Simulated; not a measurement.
The system is V.

```
V
1.0
    -1.51435    1.51435    1.51435
     1.51435   -1.51435    1.51435
     1.51435    1.51435   -1.51435
V
1
Direct
  0.00000 0.00000 0.00000
```

Base run:

```yaml
Program: an electronic-structure code
Functional: PBEsol
Potentials_or_basis: all-electron LAPW, scalar-relativistic
Cutoff: 257 eV
Density_cutoff: 1029 eV
Basis_error_allowed: 0.001 eV/atom
k_mesh: 12 × 12 × 12
Occupations: fermi-dirac, width 0.05 eV
Spin: collinear spin, ferromagnetic start
Starting_moments: "[2.0] μB"
```

Its results: band gap on the k mesh none (metal or under the smearing width); pressure -12.1 GPa; net moment 0.00 μB per cell.

Problem. The run is repeated on the same cell with these changes: hubbard terms from none to V d U = 6 eV. What comes out?

Solution. Band gap on the k mesh none (metal or under the smearing width); pressure 55.9 GPa; net moment 2.71 μB per cell; site moments V +2.51 μB.

Caveats: the magnetic state may not be the lowest (some runs); U is the effective U less J, on atomic orbitals that reach past the spheres (some runs); the pressure on the cell as given is tens of GPa (some runs); the U is typed as a test and isn't derived for this compound (some runs).

Not every run made on this cell is shown here.

Time and hardware: of two timed runs behind this, the shorter took 9.9 s of wall time and the longer 60 s, on 2 threads of Intel Xeon Platinum 8175M (Skylake/Cascade Lake). Launch command: `dft run input.yaml --threads 2 --pin off --max-ram 6144MiB --backend cpu --events-out ev --progress --plain --runs-dir out`. The hosts were shared, so the times are rough. The program was a development build.
